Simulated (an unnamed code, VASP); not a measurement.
**Cross-check of YCo5 between VASP and the unnamed code**

Wanted: the spread between two codes on one cell, functional and k mesh. The cell is taken from a series of VASP runs on this material, whose earlier steps may have relaxed, scaled or displaced it; both programs get it as it stands. Other levels of theory on this material are compared in a session of their own.

Method: plane waves, with VASP 6.6.1 beside it; single point at PBEsol, spin-orbit coupling, in the unnamed code.

### 1. Starting point

It takes space group P6/mmm (No. 191, hexagonal). The conventional cell has a = 4.942 Å, b = 4.942 Å, c = 3.976 Å, α = 90.00°, β = 90.00°, γ = 120.00°. Nearest to Y lie 18 Co at 2.85 to 3.17 Å. Nearest to Co lie 8 Co at 2.45 to 2.47 Å and 4 Y at 3.17 Å. Nearest to Co lie 9 Co at 2.45 to 2.85 Å and 3 Y at 2.85 Å. Farther neighbours are not listed.

Structure file:

```xyz
6
Lattice="4.9420 0.0000 0.0000 -2.4710 4.2799 0.0000 0.0000 0.0000 3.9760" Properties=species:S:1:pos:R:3 pbc="T T T"
Y     0.0000    0.0000    0.0000
Co   -1.2355    2.1399    1.9880
Co    1.2355    2.1399    1.9880
Co    2.4710    0.0000    1.9880
Co    2.4710    1.4266    0.0000
Co    0.0000    2.8533    0.0000
```

### 2. VASP: single point, PBEsol, spin-orbit coupling

With cell and atoms fixed, the geometry can't cause a difference; cores, projectors, grids and the points listed under the comparison can.

Lines of VASP's logs that name or quote its potential files are left out.

File INCAR:

```
SYSTEM = YCo5
PREC = Accurate
ENCUT = 400
EDIFF = 1E-06
NELM = 150
ISMEAR = 1
SIGMA = 0.1
LREAL = .FALSE.
ALGO = Normal
GGA = PS
LNONCOLLINEAR = .TRUE.
MAGMOM = 0 0 0 0 0 2 0 0 2 0 0 2 0 0 2 0 0 2
NBANDS = 68
GGA_COMPAT = .FALSE.
LASPH = .TRUE.
LSORBIT = .TRUE.
LORBMOM = .TRUE.
ISYM = -1
LMAXMIX = 4
LORBIT = 11
LWAVE = .FALSE.
LCHARG = .FALSE.
KPAR = 4
```

File POSCAR:

```
YCo5
1.0
    4.9420000000      0.0000000000      0.0000000000
   -2.4710000000      4.2798975455      0.0000000000
    0.0000000000      0.0000000000      3.9760000000
Y Co
1 5
Direct
    0.0000000000      0.0000000000      0.0000000000
    0.0000000000      0.5000000000      0.5000000000
    0.5000000000      0.5000000000      0.5000000000
    0.5000000000      0.0000000000      0.5000000000
    0.6666666667      0.3333333333      0.0000000000
    0.3333333333      0.6666666667      0.0000000000
```

File KPOINTS:

```
Automatic mesh
0
Gamma
6 6 6
0 0 0
```

The projector-augmented-wave data sets are Y_sv and Co (PBE family, release 64).

Started as:

```sh
$ mpirun -np 4 vasp_ncl
```

Numbers of over 12 decimals in the logs are rounded to 6 here.

Log:

```text
[banner, memory and clock lines left out]
running    4 mpi-ranks, on    1 nodes
 distrk:  each k-point on    1 cores,    4 groups
 distr:  one band on    1 cores,    1 groups

 POSCAR found type information on POSCAR Y Co
 POSCAR found :  2 types and       6 ions
|                                                                             |
|               ----> ADVICE to this user running VASP <----                  |
|                                                                             |
|     You enforced a specific xc type in the INCAR file but a different       |
|     [... a line on the potential file left out ...]
|     I HOPE YOU KNOW WHAT YOU ARE DOING!                                     |
|                                                                             |

 LDA part: xc-table for (Slater+PW92), standard interpolation
 POSCAR, INCAR and KPOINTS ok, starting setup
 FFT: planning ... GRIDC
 FFT: planning ... GRID_SOFT
 FFT: planning ... GRID
 WAVECAR not read
 entering main loop
       N       E                     dE             d eps       ncg     rms          rms(c)
DAV:   1     0.441234011191E+03    0.44123E+03   -0.20418E+04 29376   0.169E+03
DAV:   2     0.142778992774E+00   -0.44109E+03   -0.42848E+03 29376   0.437E+02
DAV:   3    -0.469089510212E+02   -0.47052E+02   -0.41700E+02 31144   0.163E+02
DAV:   4    -0.530158026303E+02   -0.61069E+01   -0.58520E+01 55360   0.435E+01
DAV:   5    -0.532382627220E+02   -0.22246E+00   -0.22065E+00 44316   0.921E+00    0.539E+01
DAV:   6    -0.565655375377E+02   -0.33273E+01   -0.16844E+02 43500   0.137E+02    0.349E+01
DAV:   7    -0.591503404161E+02   -0.25848E+01   -0.93533E+01 45836   0.181E+02    0.438E+01
DAV:   8    -0.457003744962E+02    0.13450E+02   -0.39039E+01 44040   0.878E+01    0.171E+01
DAV:   9    -0.461239776833E+02   -0.42360E+00   -0.71011E+00 42652   0.271E+01    0.171E+01
DAV:  10    -0.466886798544E+02   -0.56470E+00   -0.31567E+00 49676   0.321E+01    0.178E+01
DAV:  11    -0.459734491030E+02    0.71523E+00   -0.21231E+00 48980   0.226E+01    0.893E+00
DAV:  12    -0.461488281341E+02   -0.17538E+00   -0.10110E+00 44200   0.142E+01    0.767E+00
DAV:  13    -0.460607603071E+02    0.88068E-01   -0.67040E-01 47156   0.166E+01    0.525E+00
DAV:  14    -0.459730739025E+02    0.87686E-01   -0.26227E-01 47236   0.100E+01    0.125E+00
[...]
DAV:  48    -0.459817783954E+02    0.71797E-06   -0.60013E-05 28312   0.456E-02    0.426E-03
DAV:  49    -0.459817796325E+02   -0.12371E-05   -0.69185E-05 29608   0.504E-02    0.454E-03
DAV:  50    -0.459817787619E+02    0.87056E-06   -0.77321E-05 29836   0.525E-02    0.389E-03
DAV:  51    -0.459817797709E+02   -0.10090E-05   -0.87948E-05 29740   0.549E-02    0.488E-03
DAV:  52    -0.459817781794E+02    0.15915E-05   -0.67884E-05 28300   0.478E-02    0.394E-03
DAV:  53    -0.459817770159E+02    0.11635E-05   -0.39708E-05 28124   0.370E-02    0.337E-03
DAV:  54    -0.459817761424E+02    0.87357E-06   -0.17433E-05 28516   0.250E-02    0.265E-03
DAV:  55    -0.459817757970E+02    0.34537E-06   -0.80340E-06 28508   0.175E-02
   1 F= -.45981776E+02 E0= -.45979895E+02  d E =-.564121E-02  mag=    -0.0094     0.0010     7.0463
```

From OUTCAR (step 2):

```text
ion  position               nearest neighbor table
   1  0.000  0.000  0.000-   5 2.85   6 2.85   6 2.85   5 2.85   5 2.85   6 2.85   2 3.17   3 3.17
                             2 3.17   2 3.17   2 3.17   3 3.17   3 3.17   3 3.17   4 3.17   4 3.17
   2  0.000  0.500  0.500-   5 2.45   6 2.45   5 2.45   6 2.45   4 2.47   4 2.47   3 2.47   3 2.47
                             1 3.17   1 3.17   1 3.17   1 3.17
   3  0.500  0.500  0.500-   5 2.45   6 2.45   5 2.45   6 2.45   4 2.47   4 2.47   2 2.47   2 2.47
                             1 3.17   1 3.17   1 3.17   1 3.17
   4  0.500  0.000  0.500-   5 2.45   6 2.45   5 2.45   6 2.45   2 2.47   3 2.47   3 2.47   2 2.47
                             1 3.17   1 3.17   1 3.17   1 3.17
   5  0.667  0.333  0.000-   4 2.45   4 2.45   2 2.45   2 2.45   3 2.45   3 2.45   6 2.85   1 2.85
                             6 2.85   1 2.85   1 2.85   6 2.85
   6  0.333  0.667  0.000-   4 2.45   4 2.45   2 2.45   2 2.45   3 2.45   3 2.45   5 2.85   1 2.85
                             5 2.85   1 2.85   1 2.85   5 2.85

 Found    216 irreducible k-points:

   k-points           NKPTS =    216   k-points in BZ     NKDIM =    216   number of bands    NBANDS=     68

   dimension x,y,z NGX =    32 NGY =   32 NGZ =   28
   dimension x,y,z NGXF=    64 NGYF=   64 NGZF=   56

   ENCUT  =  400.0 eV  29.40 Ry    5.42 a.u.   8.06  8.06  6.48*2*pi/ulx,y,z

   NELECT =      56.0000    total number of electrons

 k-points in reciprocal lattice and weights: Automatic mesh
   0.00000000  0.00000000  0.00000000       0.005
   0.16666667 -0.00000000  0.00000000       0.005
   0.33333333  0.00000000  0.00000000       0.005
   0.50000000  0.00000000  0.00000000       0.005
  -0.33333333  0.00000000  0.00000000       0.005
  -0.16666667  0.00000000  0.00000000       0.005
   0.00000000  0.16666667  0.00000000       0.005
   0.16666667  0.16666667  0.00000000       0.005
   0.33333333  0.16666667  0.00000000       0.005
[...]
-0.33333333 -0.16666667 -0.16666667       0.005
  -0.16666667 -0.16666667 -0.16666667       0.005

 average (electrostatic) potential at core
       1 -32.1421       2 -80.7248       3 -80.7248       4 -80.7248       5 -80.7029
       6 -80.7029

 E-fermi :   7.5614

 k-point     1 :       0.0000    0.0000    0.0000
  band No.  band energies     occupation
    ...
     49       7.1243      1.00000
     50       7.1843      1.00000
     51       7.1923      1.00000
     52       7.2546      1.00006
     53       7.4727      1.00903
     54       7.5871      0.29026
     55       7.7258     -0.02105
     56       7.7333     -0.01772
     57       7.7725     -0.00550
     58       8.5479     -0.00000
    ...

 k-point     2 :       0.1667   -0.0000    0.0000
  band No.  band energies     occupation
    ...
     51       7.2486      1.00004
     52       7.2727      1.00017
     53       7.3182      1.00156
     54       7.4088      1.02649
     55       7.5271      0.77187
     56       7.6806     -0.03529
     57       7.7136     -0.02665
     58       7.7325     -0.01809
     59       7.9547     -0.00000
     60       8.4138     -0.00000
    ...

 k-point     3 :       0.3333    0.0000    0.0000
  band No.  band energies     occupation
    ...
     52       7.1135      1.00000
     53       7.3737      1.01166
     54       7.3909      1.01834
     55       7.4100      1.02704
     56       7.5447      0.63900
     57       7.5859      0.29921
     58       7.6513     -0.01131
     59       7.7148     -0.02610
     60       7.9257     -0.00000
     61       7.9747     -0.00000
    ...

  Total       -5.1008281     -5.1006572     -5.8318936      0.0002746      0.0000833      0.0001696
  in kB      -97.1781844    -97.1749291   -111.1060444      0.0052314      0.0015871      0.0032319
  external PRESSURE =    -101.8197193 kB  Pullay stress =       0.0000000 kB

  energy-cutoff  :      400.00
  volume of cell :       84.10
      direct lattice vectors                 reciprocal lattice vectors
     4.942000000  0.000000000  0.000000000     0.202347228  0.116825226  0.000000000
    -2.471000000  4.279897545  0.000000000     0.000000000  0.233650453  0.000000000
     0.000000000  0.000000000  3.976000000     0.000000000  0.000000000  0.251509054

 POSITION                                       TOTAL-FORCE (eV/Angst)
 -----------------------------------------------------------------------------------
      0.00000      0.00000      0.00000         0.000014      0.000028     -0.000015
     -1.23550      2.13995      1.98800        -0.000010     -0.000050      0.001182
      1.23550      2.13995      1.98800         0.000033      0.000136      0.000941
      2.47100      0.00000      1.98800         0.000079      0.000042     -0.001154
      2.47100      1.42663      0.00000         0.000049     -0.000070     -0.000247
     -0.00000      2.85327      0.00000        -0.000165     -0.000087     -0.000707
 -----------------------------------------------------------------------------------
    total drift:                                0.000148     -0.000378      0.000344

  FREE ENERGIE OF THE ION-ELECTRON SYSTEM (eV)
  ---------------------------------------------------
  free  energy   TOTEN  =       -45.9817757970 eV

  energy  without entropy=      -45.9761345840  energy(sigma->0) =      -45.97989539

 orbital moment (x)

 # of ion     p       d       f       tot
 ------------------------------------------------
  1        -0.000  -0.000   0.000  -0.000
  2        -0.000  -0.000   0.000  -0.000
  3        -0.000  -0.000   0.000  -0.000
  4        -0.000  -0.000   0.000  -0.000
  5        -0.000  -0.000   0.000  -0.000
  6        -0.000  -0.000   0.000  -0.000
 ------------------------------------------------
           -0.000  -0.001   0.000  -0.001

 orbital moment (y)

 # of ion     p       d       f       tot
 ------------------------------------------------
  1         0.000   0.000  -0.000   0.000
  2         0.000  -0.000   0.000  -0.000
  3        -0.000   0.000   0.000   0.000
  4        -0.000   0.000   0.000   0.000
  5         0.000   0.000   0.000   0.000
  6        -0.000   0.000   0.000   0.000
 ------------------------------------------------
            0.000   0.000  -0.000   0.000

 orbital moment (z)

 # of ion     p       d       f       tot
 ------------------------------------------------
  1         0.004   0.018  -0.001   0.022
  2         0.001   0.113   0.000   0.113
  3         0.001   0.113   0.000   0.113
  4         0.001   0.113   0.000   0.113
  5        -0.000   0.135   0.000   0.135
  6        -0.000   0.135   0.000   0.135
 ------------------------------------------------
            0.006   0.626  -0.001   0.631

 Spin-Orbit-Coupling matrix elements
 Ion:    1  E_soc:     -0.0992712
 Ion:    2  E_soc:     -0.0185027
 Ion:    3  E_soc:     -0.0185025
 Ion:    4  E_soc:     -0.0185031
 Ion:    5  E_soc:     -0.0189849
 Ion:    6  E_soc:     -0.0189836

 total charge
# of ion       s       p       d       f       tot
--------------------------------------------------
    1        2.225   6.414   1.020   0.048   9.708
    2        0.507   0.469   7.223   0.000   8.200
    3        0.507   0.469   7.223   0.000   8.200
    4        0.507   0.469   7.223   0.000   8.200
    5        0.503   0.454   7.256   0.000   8.213
    6        0.503   0.454   7.256   0.000   8.213
--------------------------------------------------
tot          4.752   8.731  37.201   0.048  50.732

 magnetization (x)
# of ion       s       p       d       f       tot
--------------------------------------------------
    1        0.000   0.000   0.000   0.000   0.000
    2        0.000   0.000  -0.002   0.000  -0.002
    3        0.000   0.000  -0.002   0.000  -0.002
    4       -0.000   0.000  -0.002   0.000  -0.002
    5        0.000   0.000  -0.002   0.000  -0.002
    6        0.000   0.000  -0.002   0.000  -0.002
--------------------------------------------------
tot          0.000   0.000  -0.010   0.000  -0.010

 magnetization (y)
# of ion       s       p       d       f       tot
--------------------------------------------------
    1       -0.000  -0.000  -0.000   0.000  -0.000
    2       -0.000  -0.000   0.000   0.000   0.000
    3        0.000   0.000   0.000   0.000   0.000
    4        0.000   0.000   0.000   0.000   0.000
    5       -0.000  -0.000   0.000   0.000   0.000
    6        0.000   0.000   0.000   0.000   0.000
--------------------------------------------------
tot          0.000   0.000   0.001   0.000   0.001

 magnetization (z)
# of ion       s       p       d       f       tot
--------------------------------------------------
    1       -0.016  -0.081  -0.224  -0.002  -0.324
    2       -0.005  -0.036   1.572   0.000   1.532
    3       -0.005  -0.036   1.573   0.000   1.532
    4       -0.005  -0.036   1.572   0.000   1.532
    5        0.002  -0.041   1.535   0.000   1.496
    6        0.002  -0.042   1.535   0.000   1.495
--------------------------------------------------
tot         -0.027  -0.271   7.563  -0.002   7.263

[... 3 further parts left out ...]
```

The k-mesh is coarse for a metal.

The run ends at a pressure of -10.18 GPa, with forces up to 0.0012 eV/Å.

(Part 1 of 2 ends here.)

[Lines on the potential files, build, host, timing and source positions are cut from VASP's logs without a mark.]

[Logs are printed without paths, hosts, clocks, repeated set-up lines and the standing remarks that a program may print on its own settings, such as how far it seeks lower states.]

[Hosts, paths, dates, database ids (printed as entryN), source tags and the programs' standing remarks are cut or masked in the printed files.]
